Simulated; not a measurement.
## Calculated gradients around a point defect for HfO2 with Si replacing Hf

Defect: Si replacing Hf, neutral cell, 24 atoms; a supercell of HfO2 (fluorite type, Fm-3m) built from an entry of the Crystallography Open Database (COD), with the ions relaxed around the defect (PBE, within the symmetry of the start).

```cif
data_Hf7SiO16
_symmetry_space_group_name_H-M 'Fm-3m'
_symmetry_Int_Tables_number 225
_cell_length_a 10.2300
_cell_length_b 10.2300
_cell_length_c 10.2300
_cell_angle_alpha 90.000
_cell_angle_beta 90.000
_cell_angle_gamma 90.000
loop_
_atom_site_label
_atom_site_type_symbol
_atom_site_symmetry_multiplicity
_atom_site_Wyckoff_symbol
_atom_site_fract_x
_atom_site_fract_y
_atom_site_fract_z
Si Si 4 a 0.0000 0.0000 0.0000
Hf2 Hf 24 d 0.2500 0.2500 0.0000
Hf8 Hf 4 b 0.5000 0.5000 0.5000
O9 O 32 f 0.1200 0.1200 0.1200
O12 O 32 f 0.6262 0.3738 0.3738
```

One atom of each set is listed; the run and its k-mesh use a cell of 24 atoms with edges of 7.23, 7.23, 7.23 Å.

All values are calculated (DFT, PBE, plane waves and PAW, scalar-relativistic, 420 eV cutoff, Γ-centred 3×3×3 k-points, Fermi–Dirac smearing 0.01 eV), not measured.

C_Q = eQV_zz/h, which is 24.18 MHz for Q = 1 b and V_zz = 10²¹ V/m²; η = (V_xx − V_yy)/V_zz.

Moments used: Q(17O) = -25.58 mb; Q(177Hf) = 3365 mb. A dash for C_Q marks nuclei without such a moment.

Q: What gradients do the nuclei at and around the defect feel?

A: The run is not spin-polarised.

```
site  atoms alike  distance (Å)  V_zz (10²¹ V/m²)     η  C_Q (MHz)
  Si            1          0.00              0.00     –          –
  O9            8          2.13              4.39  0.00      -2.71
 Hf2            6          3.62              4.35  0.69        354
 O12            8          4.24              1.26  0.00     -0.780
 Hf8            1          5.12              0.00     –          0
```

In the pure host every site is cubic and has no gradient, so all of these come from the defect and its images.

The impurity has 8 O at 2.13 Å, 12 Hf at 3.62 Å.

The defect repeats with the cell of 24 atoms, so it feels its images. Hf2, O12 and Hf8 lie about as near to a second image as to the first, so V_zz and η there (zeros too) aren't those beside a lone defect. The relaxation keeps the site symmetry m-3m of the start, so the impurity can't leave its site; a start off the site could end lower. The symmetry of the start holds Si at 2.13 Å from its nearest O, well beyond a usual Si–O bond. This is probably a saddle point: let free, the atom would likely move off the site and bind to fewer neighbours, so the values at and beside it aren't those of the real defect. This high-symmetry form of HfO2 is unstable when cold, to shifts of the oxygen columns, towards the tetragonal form. The symmetry of the cell holds that distortion back, wholly or in part, and it would change the field gradients, the more the larger the distortion. Without spin–orbit coupling the gradients at and beside Hf can be off by some per cent, at some sites by more. The cell keeps the host's lattice, and with the defect in it the PBE pressure is -9 GPa.

The relaxation (4 steps) took 65 s of wall time (65 s of CPU time) and 0.7 GiB at its peak, on 1 thread of Arm Neoverse V2 (aarch64; 8 cores open to the job, memory cap 3.0 GiB, no GPU), a shared host with a load of 0.8 a core.
